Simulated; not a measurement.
# CeSbRh (C2/m): reference runs, part 2 of 2

The steps go on from the part before.

**3. Single point, PBE, collinear spin, ferromagnetic start (atoms moved at random, drawn with an rms of 0.05 Å)**

Contents of input.yaml:

```yaml
crystal:
  lattice:
    - [5.438505, -2.209286, 0.0]
    - [5.438505, 2.209286, 0.0]
    - [-4.606256, 0.0, 5.578938]
  atoms:
    - { symbol: Ce, position: [0.572796, 0.55981, 0.332242], spin: 1.0 }
    - { symbol: Ce, position: [0.447164, 0.429719, 0.671355], spin: 1.0 }
    - { symbol: Sb, position: [0.840771, 0.824594, 0.908367] }
    - { symbol: Sb, position: [0.149241, 0.176275, 0.075318] }
    - { symbol: Rh, position: [0.17372, 0.167202, 0.70371], spin: 0.6 }
    - { symbol: Rh, position: [0.823764, 0.837952, 0.300634], spin: 0.6 }
hamiltonian:
  xc: pbe
  pseudopotentials: { kind: paw }
magnetization:
  spin_polarized: true
kpoints:
  mp_grid: { grid: [7, 7, 5] }
scf:
  occupations: { method: fermi_dirac, width: 0.05 }
output:
  forces: true
  stress: true
  eigenvalues: true
```

Potentials or basis: built-in PAW.

The run is started by

```
dft run input.yaml --threads 2 --pin off --max-ram 5120MiB --backend cpu --events-out ev --progress --plain --runs-dir out
```

The program printed:

```text
Warning: RAYON_NUM_THREADS=2 ignored (pool sized by the plan → 2); use --threads N
band count auto-derived: 63 (N_el = 88.0; filled up to band 44; 55 by the electrons, moments and atoms)
Engine: dft, aarch64-unknown-linux-gnu
Pseudopotentials: kind: paw
Pseudopotential: Ce, paw, valence charge 12, recommended cutoff 420 eV (normal), Ce.paw
Pseudopotential: Sb, paw, valence charge 15, recommended cutoff 420 eV (normal), Sb.paw
Pseudopotential: Rh, paw, valence charge 17, recommended cutoff 420 eV (normal), Rh.paw
Functional definition: PBE
  parameter kappa = 0.804
  parameter beta = 0.06672455060314922
  exchange = pbe_x(kappa = kappa, mu = beta*pi^2/3)
  correlation = pbe_c(beta = beta)
Crystal: 6 atoms, lattice volume = 134.064 Å³
Basis set: ecut = 420 eV, 2621 PW (Γ), exchange–correlation on 80×80×100 points (8 copies of the dense FFT grid, shifted against one another)
Bands: 63, of which v1, the nominal top of the filled ones, is band 44 counted from 1 (43 counted from 0)
Symmetry: 1 space group operations
Space group: P1 (ITA 1), of the structure as read, at distance tolerance 5.1e-5 Å
Magnetic group: BNS 1.1 (UNI 1), of the structure as read, at distance tolerance 5.1e-5 Å
k-points: 123 of 245 (time reversal used)
Non-local potential: Ce, projectors of the file, l = 0: 3, l = 1: 2, l = 2: 2, l = 3: 3
Non-local potential: Sb, projectors of the file, l = 0: 2, l = 1: 2, l = 2: 2, l = 3: 2
Non-local potential: Rh, projectors of the file, l = 0: 3, l = 1: 2, l = 2: 2, l = 3: 1
PAW form: soft (Blöchl's): semilocal exchange-correlation on the pseudo side does not see the compensation charge
PAW one-centre angular grid: Ce, 590 points (default); XC on 64 Gauss nodes
PAW one-centre angular grid: Sb, 590 points (default); XC on 64 Gauss nodes
PAW one-centre angular grid: Rh, 590 points (default); XC on 64 Gauss nodes
Initial density: superposition of atomic densities (chi_scale 0.1, normalization cell, long waves kept (reshape's long-wave potential 0.00 eV rms))
Starting moments: Σ|m| = 3.2 μB on 4 of 6 sites
Initial wavefunctions: pseudopotential atomic-orbital guess
Functional: x = pbe(κ = 0.804, μ = 0.2195149727645171), c = pbe(β = 0.06672455060314922)
SCF iter   1: F=—  HF=-38937.501961 eV  |F-HF|=—  |Δ(HF+E_count)|=         —  Δρ=1.01e-1 (↑1.01e-1 ↓7.99e-2)  dr2=3.99e1  dr2_m=1.11e0  M=0.306 μB ∫|m|=0.406 μB  β_m=0.30  ethr=3.10e-3  ⟨swp⟩=6.0  Hψ=56822  notcnv=0
Mixer restart at iter 1: flushing history
preconditioner: auto → Kerker (q_TF=auto, 2.543 Å⁻¹)  [metal: Δε(μ)=0.004 eV  Ē_g=8.130 eV  σ=0.050 eV  W_gap=0.02  n_scr=40 (ndim 8)  ℏωp=22.2 eV  f_vac=0.001  D(μ)=4.55/eV (n_scr^D=40)]
spin=Collinear: Kerker preconditioning applied to the charge; magnetization (m = ρ↑ − ρ↓) channel mixes plain (no charge-response kernel on spin).
SCF iter   2: F=—  HF=-38932.817842 eV  |F-HF|=—  |Δ(HF+E_count)|=    4.68e0  Δρ=5.89e-2 (↑5.89e-2 ↓4.79e-2)  dr2=1.05e1  dr2_m=5.61e-1  M=0.249 μB ∫|m|=0.334 μB  β_m=0.46  ethr=3.10e-3  ⟨swp⟩=3.0  Hψ=36699  notcnv=0  defer=48
SCF iter   3: F=—  HF=-38930.235968 eV  |F-HF|=—  |Δ(HF+E_count)|=    2.58e0  Δρ=1.79e-2 (↑1.51e-2 ↓1.79e-2)  dr2=6.51e-1  dr2_m=6.89e-2  M=0.167 μB ∫|m|=0.215 μB  β_m=0.71  ethr=3.10e-3  ⟨swp⟩=4.0  Hψ=38907  notcnv=0  defer=41
SCF iter   4: F=—  HF=-38930.644160 eV  |F-HF|=—  |Δ(HF+E_count)|=   4.08e-1  Δρ=3.57e-3 (↑2.85e-3 ↓3.57e-3)  dr2=7.65e-2  dr2_m=6.16e-4  M=0.138 μB ∫|m|=0.189 μB  β_m=0.86  ethr=7.39e-4  ⟨swp⟩=3.3  Hψ=33983  notcnv=0  defer=10
SCF iter   5: F=—  HF=-38930.725917 eV  |F-HF|=—  |Δ(HF+E_count)|=   8.18e-2  Δρ=1.88e-3 (↑1.49e-3 ↓1.88e-3)  dr2=1.93e-2  dr2_m=9.58e-5  M=0.135 μB ∫|m|=0.183 μB  β_m=0.93  ethr=8.69e-5  ⟨swp⟩=3.1  Hψ=33626  notcnv=0  defer=12
[... 16 lines left out ...]
SCF 1 converged in 20 iterations: F = -38930.742128 eV  dr2 = 1.59e-10
SCF converged after 20 iterations
Magnetization: 0.1366 μB (44.0683 up, 43.9317 down)
Absolute magnetization: 0.1859 μB (∫|ρ↑−ρ↓|, with the PAW one-centre terms)
Spin contamination: 0.0022 ħ² per cell (⟨S²⟩ above its minimum at these occupations)
Per-site moments (μB) at R_I (Å): [(0.10311518449164295, 1.2494193755009355), (0.046269093549595644, 1.2473235747371492), (-0.0013837741680415754, 1.0729815596044514), (-0.0009888275804647, 1.0883628427872831), (-0.009720854522663372, 1.0729815596044514), (-0.008331381406561872, 1.0883628427872831)]
Free energy (F): -38930.742128 eV
Harris-Foulkes:  -38930.742128 eV  (|F-HF|=1.31e-10)
Internal energy: -38930.679354 eV  (E = F + TS)
E sigma→0 (E₀):  -38930.710741 eV
Entropy (-TS):   -0.062773 eV (-10.462 meV/atom)
Fermi energy:    15.662453 eV
--- Per-component energies (eV) ---
  E_band       = -525.796632
  E_kinetic    = 2315.459311
  E_local      = -8036.301050  (includes V_loc(G=0)·N_el)
  E_nonlocal   = 1349.907883
  E_hartree    = 3282.894914
  E_xc         = -1172.671034
  E_vxc        = -1252.613312  (∫ρ·V_xc dr)
  E_paw        = -27285.125952  (= ΣΔE_a)
  E_vpaw       = -1468.041215  (= ΣTr[D̂ρ^β])
  E_aug_tail   = 0.001755  (compensation charges beyond the density's cutoff)
  E_ewald      = -9384.845180
  E_smearing   = -0.062773  (= −TS)
  E_closure    = -0.000000  (closes the sum)
  Σ components = -38930.742128   (vs F -38930.742128, Δ=0.00e0)
--- Forces (eV/Å), atoms counted from 1 ---
  atom   1  Ce    -0.17990352     0.07705928    -0.08054037
  atom   2  Ce     0.07211559     0.21378945    -0.39810458
  atom   3  Sb    -0.09427727     0.22613666     0.40547937
  atom   4  Sb     0.20623371    -0.51255377     0.39941869
  atom   5  Rh    -0.10570889    -0.16397864    -0.57284243
  atom   6  Rh     0.10154078     0.15954896     0.24658753
  max |Σ_I F_I| component: 1.93e-6 eV/Å
--- Stress (GPa, compression-positive) ---
        1.159310       0.157823      -0.370852
        0.157823       2.326547       0.109561
       -0.370852       0.109561       0.915212
  P = ⅓ Tr σ = 1.4670 GPa (14.670 kbar)
--- Band table (eV; the first three rows and the last of 246) ---
  k-point 0 ↑: bands = ["-62.4252", "-62.3800", "-30.4020", "-30.3512", "-30.3378", "-30.3266", "-30.2861", "-30.2408", "-18.9514", "-18.8420", "-13.3829", "-13.3200", "-13.3124", "-13.2886", "-13.2783", "-13.2576", "-13.2234", "-13.2105", "-13.2034", "-13.1993", "-2.1208", "-1.9304", "-1.7057", "-1.6365", "-1.5841", "-1.4455", "4.4398", "6.9149", "10.9123", "11.6887", "11.8975", "11.9618", "12.2021", "12.9289", "13.0240", "13.3035", "13.4996", "13.6112", "13.7323", "14.3827", "14.4738", "14.9565", "15.1656", "15.6121", "15.7055", "15.8970", "15.9487", "15.9958", "16.0131", "16.0188", "16.0508", "16.0582", "16.1021", "16.1078", "16.1575", "16.2421", "16.2728", "16.6005", "16.7145", "16.8750", "17.8673", "18.8214", "19.0923"]
  k-point 1 ↑: bands = ["-62.4252", "-62.3800", "-30.4021", "-30.3512", "-30.3378", "-30.3266", "-30.2859", "-30.2410", "-18.9477", "-18.8452", "-13.3830", "-13.3205", "-13.3125", "-13.2886", "-13.2784", "-13.2577", "-13.2234", "-13.2104", "-13.2034", "-13.1994", "-2.0922", "-1.9389", "-1.7472", "-1.6494", "-1.5731", "-1.4610", "4.6067", "6.9694", "10.7110", "11.4235", "11.8594", "11.8859", "12.2524", "12.6943", "13.2500", "13.4063", "13.4402", "13.5381", "13.9521", "14.2421", "14.4959", "15.1926", "15.3557", "15.4025", "15.7026", "15.9065", "15.9569", "16.0144", "16.0187", "16.0325", "16.0557", "16.0717", "16.1374", "16.1579", "16.1911", "16.2784", "16.3297", "16.3426", "16.8419", "17.3616", "18.0526", "18.2607", "18.7228"]
  k-point 2 ↑: bands = ["-62.4251", "-62.3800", "-30.4021", "-30.3513", "-30.3378", "-30.3265", "-30.2854", "-30.2415", "-18.9411", "-18.8509", "-13.3830", "-13.3212", "-13.3126", "-13.2886", "-13.2786", "-13.2580", "-13.2233", "-13.2103", "-13.2033", "-13.1994", "-2.0300", "-1.9456", "-1.8377", "-1.6647", "-1.5609", "-1.4838", "4.8983", "7.0621", "10.4335", "11.0128", "11.6891", "11.7716", "12.3572", "12.4909", "13.2112", "13.2814", "13.6197", "13.8276", "14.1100", "14.3888", "14.5166", "14.9853", "15.5012", "15.5503", "15.7096", "15.8421", "16.0169", "16.0355", "16.0533", "16.0666", "16.0729", "16.1154", "16.1722", "16.1777", "16.2289", "16.2928", "16.5821", "16.6020", "16.8484", "17.0154", "17.6122", "18.3955", "18.9676"]
  k-point 122 ↓: bands = ["-62.4327", "-62.3863", "-30.4110", "-30.3582", "-30.3450", "-30.3348", "-30.2925", "-30.2478", "-18.8779", "-18.8277", "-13.3873", "-13.3290", "-13.3182", "-13.2816", "-13.2735", "-13.2539", "-13.2246", "-13.2112", "-13.2051", "-13.1980", "-2.0805", "-1.9456", "-1.8713", "-1.6461", "-1.5978", "-1.4328", "5.4214", "6.5963", "10.6930", "11.1387", "12.1197", "12.2350", "12.5549", "12.8971", "13.1004", "13.4321", "13.5713", "13.6815", "13.7333", "14.0296", "14.2795", "14.5324", "14.8654", "15.3446", "15.8394", "15.9184", "15.9472", "16.0408", "16.0599", "16.0792", "16.0982", "16.1171", "16.1333", "16.1570", "16.1725", "16.1987", "16.2176", "16.2971", "16.8603", "17.4509", "17.7637", "18.5314", "18.7868"]
```

It took 4.7 min on 2 threads of Arm Neoverse V2, shared host; peak memory 1.6 GiB.

What came out:

```
Free energy            : -38930.7421 eV
Pressure               : 1.5 GPa
Band gap on the k mesh : none (metal or under the smearing width)
Net moment             : 0.14 μB per cell
Absolute moment        : 0.19 μB per cell
Site moments           : Ce +0.10, +0.05; Sb -0.00; Rh -0.01 μB
```

Levels at points of the mesh, in eV from the Fermi level:
Spin up:
| k point | band 41 | band 42 | band 43 | band 44 | band 45 | band 46 | band 47 | band 48 |
| --- | --- | --- | --- | --- | --- | --- | --- | --- |
| (0.00, 0.00, 0.00) | -1.19 | -0.71 | -0.50 | -0.05 | 0.04 | 0.23 | 0.29 | 0.33 |
Spin down:
```
           k point  band 42  band 43  band 44  band 45  band 46  band 47
(0.00, 0.00, 0.00)    -0.70    -0.49    -0.01     0.08     0.27     0.34
```

Caveat: the magnetic or orbital state may not be the lowest; spin-orbit coupling is left out, which moves the levels of the heavy elements; without U or exact exchange the f levels are misplaced, which can close gaps and shift moments and volumes; the starting moments weren't kept. The state reached can hang on the start; a lower one may exist.
